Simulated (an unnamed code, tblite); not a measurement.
# CsCl with GFN2-xTB from a Python script

These are simulated results from tblite 0.8.0, not measurements. The cell began as a database structure and was relaxed with r2SCAN in plane waves (unnamed code). All runs are without spin polarisation.

It is cubic, Fm-3m (No. 225); conventional cell a = 7.004 Å, 42.95 Å³ an atom. Around Cs lie 6 Cl at 3.50 Å; around Cl lie 6 Cs at 3.50 Å.

tblite solves periodic systems at the zone centre alone, so the script builds a cluster of 2×2×2 conventional cells (64 atoms), which folds in a coarse mesh of k points.

Input script:

```python
import json
from ase import Atoms
from ase.build import make_supercell
from ase.units import Bohr, GPa, Hartree
from tblite.interface import Calculator

atoms = Atoms(['Cs', 'Cl'],
              cell=[[0.0, 3.50209531, 3.50209531], [3.50209531, 0.0, 3.50209531], [3.50209531, 3.50209531, 0.0]],
              scaled_positions=[[0.0, 0.0, 0.0], [0.5, 0.5, 0.5]],
              pbc=True)
cluster = make_supercell(atoms, [[-2, 2, 2], [2, -2, 2], [2, 2, -2]])
calc = Calculator('GFN2-xTB', cluster.numbers, cluster.positions / Bohr, lattice=cluster.cell[:] / Bohr, periodic=cluster.pbc)
calc.set('temperature', 0.02 / Hartree)
calc.set('max-iter', 150)
res = calc.singlepoint()
levels = res.get('orbital-energies') * Hartree
nv = round(res.get('orbital-occupations').sum() / 2)
cells = len(cluster) // len(atoms)
out = {'energy_per_cell': res.get('energy') * Hartree / cells, 'homo': levels[nv - 1], 'lumo': levels[nv],
       'stress': (-res.get('virial') * Hartree / cluster.get_volume() / GPa).tolist(), 'charges': res.get('charges')[:len(atoms)].tolist(), 'electrons': 2 * nv / cells}
json.dump(out, open('results.json', 'w'))
for key, value in out.items():
    print(key, value)
```

Command: `python run.py`.

What it printed:

```
------------------------------------------------------------
  cycle        total energy    energy error   density error
------------------------------------------------------------
      1     -153.1123218621  -1.5314039E+02   3.2969873E-01
      2     -154.2267694865  -1.1144476E+00   1.7468364E-01
      3     -146.7238769062   7.5028926E+00   3.8314280E-01
      4     -144.7156740101   2.0082029E+00   4.4553069E-01
      5     -146.0499185583  -1.3342445E+00   4.0335041E-01
      6     -154.9517667342  -8.9018482E+00   1.0583840E-01
      7     -155.1121089447  -1.6034221E-01   8.7324964E-02
      8     -155.5445211660  -4.3241222E-01   2.1419535E-02
      9     -155.5623013486  -1.7780183E-02   1.4455729E-02
     10     -155.5779935971  -1.5692249E-02   9.7370581E-04
     11     -155.5780097132  -1.6116102E-05   8.3346952E-04
     12     -155.5780586696  -4.8956436E-05   2.5581767E-04
     13     -155.5780631448  -4.4751942E-06   8.9845042E-05
     14     -155.5780637613  -6.1646236E-07   1.3087924E-05
------------------------------------------------------------

energy_per_cell -132.29671093536496
homo -12.337847741871785
lumo -8.941562345567865
stress [[-0.2829260870986077, -1.7252013979738085e-14, 3.718290043370521e-14], [-1.7201662371290022e-14, -0.2829260870986246, -3.8338463962477935e-14], [3.711501929056685e-14, -3.8348492046382234e-14, -0.2829260870986337]]
charges [0.6503743191028586, -0.6503714449432422]
electrons 8.0
```

The cycle table is in hartree for the whole cluster, and the lines after it are in eV (the energy for one cell). The printed stress is in GPa and positive in compression, and the pressure is its mean diagonal.

GFN2-xTB gives a gap of 3.40 eV. On the same cell, plane-wave PBE (unnamed code, 6×6×6 k points and the special points) gives a gap of 4.93 eV and r2SCAN a gap of 5.49 eV; on shared hosts these took about 1.9 and 4.8 core-seconds on the 2-atom cell. Spin-orbit coupling, left out in all these runs, can cut or reorder the gap by tenths of an eV, up to about 1 eV with Pb or Bi. xTB was fitted to molecules, so gaps, charges and pressures of solids can be far off, and the gap also depends on the size of the cluster.

The same script was run on cells scaled at fixed shape and fractional coordinates:

```tsv
volume (Å³/atom)	energy (meV/atom)	pressure (GPa, positive in compression)	gap (eV)
37.80	7.5	0.83	3.10
40.37	-0.7	0.21	3.29
42.95	0.0	-0.28	3.40
45.53	6.9	-0.63	3.43
48.11	19.2	-0.87	3.42
```

A Birch-Murnaghan fit puts the minimum at 41.46 Å³/atom, 3.5 % below the given cell, with a bulk modulus of 7.64 GPa at fixed shape.

xTB was fitted mostly to molecules, and a small cluster samples few k points, so gaps, pressures and kinks along a curve can be far from a solid's.

The runs are scalar-relativistic, without spin-orbit coupling.
